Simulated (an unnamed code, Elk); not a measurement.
## Density of states of LuTe

```
Lu Te
1.0
     0.00000    2.98050    2.98050
     2.98050    0.00000    2.98050
     2.98050    2.98050    0.00000
Lu Te
1 1
Direct
  0.00000 0.00000 0.00000
  0.50000 0.50000 0.50000
```

The cell is COD entry 1538178, as deposited and not checked against the literature; nothing was relaxed.

No spin–orbit coupling, which matters for the heavy atoms here.

The calculation used DFT, PBE, all-electron APW+lo, Dirac cores, scalar-relativistic bands (Elk 11.2.3 with local patches).

Settings: a Γ-centred 8×8×8 k mesh, Fermi–Dirac smearing of 0.0272 eV, R·Kmax = 8 on the mean sphere radius, lmax = 10, no spin polarisation; the unnamed code's LAPW agrees with Elk's plain run of this crystal in finding no gap (where the two part, Elk's levels and gaps are left out).

(1) Which of the resolved shells contributes most within 0.3 eV of the Fermi level?

(2) Where is the centre of the filled Lu f states between -15 eV and the top of the filled states?

(3) Tabulate the density of states.

## Answers

(1) Lu d, with 36 % of all states there; Te d follows with 5 %.

(2) -6.27 eV from the Fermi level.

(3) States per eV and cell, averaged over 0.4 eV, from -7.1 to 5.9 eV, with energies (bin centres) from the Fermi level; empty bins are left out. The partial columns, the largest 3 alone, are parts inside the muffin-tin spheres by angular momentum, or the part between the spheres (interstitial), summed over atoms of an element.
```csv
E (eV),total,Lu f,interstitial,Lu d
-7.0,0.28,0.04,0.13,0.01
-6.6,12.93,11.85,0.59,0.04
-6.2,24.58,23.23,0.74,0.05
-5.8,2.26,0.67,0.82,0.07
-5.4,0.91,0.12,0.40,0.04
-5.0,1.01,0.04,0.48,0.06
-4.7,1.98,0.04,0.91,0.17
-4.3,3.47,0.07,1.46,0.40
-3.9,2.67,0.06,1.10,0.29
-3.5,1.13,0.03,0.45,0.11
-3.1,0.45,0.01,0.18,0.04
-2.7,0.18,0.01,0.07,0.01
-2.3,0.03,0.00,0.01,0.00
-2.0,0.02,0.00,0.01,0.01
-1.6,0.13,0.00,0.07,0.04
-1.2,0.31,0.00,0.17,0.10
-0.8,0.50,0.00,0.27,0.17
-0.4,0.80,0.01,0.41,0.28
0.0,1.14,0.01,0.56,0.41
0.4,1.49,0.01,0.71,0.55
0.7,1.68,0.01,0.76,0.63
1.1,2.36,0.01,0.96,0.93
1.5,3.06,0.02,1.17,1.34
1.9,3.24,0.01,1.11,1.68
2.3,2.47,0.01,0.79,1.35
2.7,2.49,0.02,0.82,1.30
3.1,3.30,0.02,1.05,1.76
3.4,2.21,0.02,0.85,0.87
3.8,1.52,0.01,0.61,0.53
4.2,1.85,0.02,0.79,0.51
4.6,1.87,0.02,0.87,0.40
5.0,0.62,0.01,0.29,0.13
5.4,0.07,0.00,0.03,0.01
5.8,0.02,0.00,0.01,0.00
```

Wall-clock times with 2 atoms in the input: unnamed code, 24 s on one thread of Intel Xeon 6975P-C (Granite Rapids). Time covers all that its run computed. The unnamed code was a development build.
